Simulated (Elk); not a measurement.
# Changing the Hamiltonian for AgBr

```
CELL_PARAMETERS angstrom
3.60407 0.00000 0.00000
0.00000 3.60407 0.00000
0.00000 0.00000 3.60407
ATOMIC_POSITIONS crystal
Ag 0.00000 0.00000 0.00000
Br 0.50000 0.50000 0.50000
```

Atoms are numbered in the order listed.

Structure from Materials Project entry mp-1060967 (possibly hypothetical), not relaxed further.

These are results of DFT, PBE, all-electron APW+lo, Dirac cores, scalar-relativistic bands (Elk 11.2.3 with local patches), not measurements.

Numerical set-up: a Γ-centred 8×8×8 k mesh, Fermi–Dirac smearing of 0.0544 eV, R·Kmax = 8 on the mean sphere radius, lmax = 10, no spin polarisation; no run of a second program bears this one out, and levels, gaps and moments can depend on Elk's basis and start.

Sphere radii are held at Ag 2.60, Br 2.40 bohr in all runs.

```tsv
run	gap on the k mesh (eV)	sphere charge Ag1 (e)	sphere charge Br2 (e)
base (PBE)	0.07	45.685	33.449
spin-orbit coupling on	none	45.685	33.448
functional revPBE	0.18	45.686	33.462
```

Cost: 3 timed runs behind this (inputs of 2 atoms) needed 26 s to 2.8 min of wall time each, on one thread (processor not recorded).
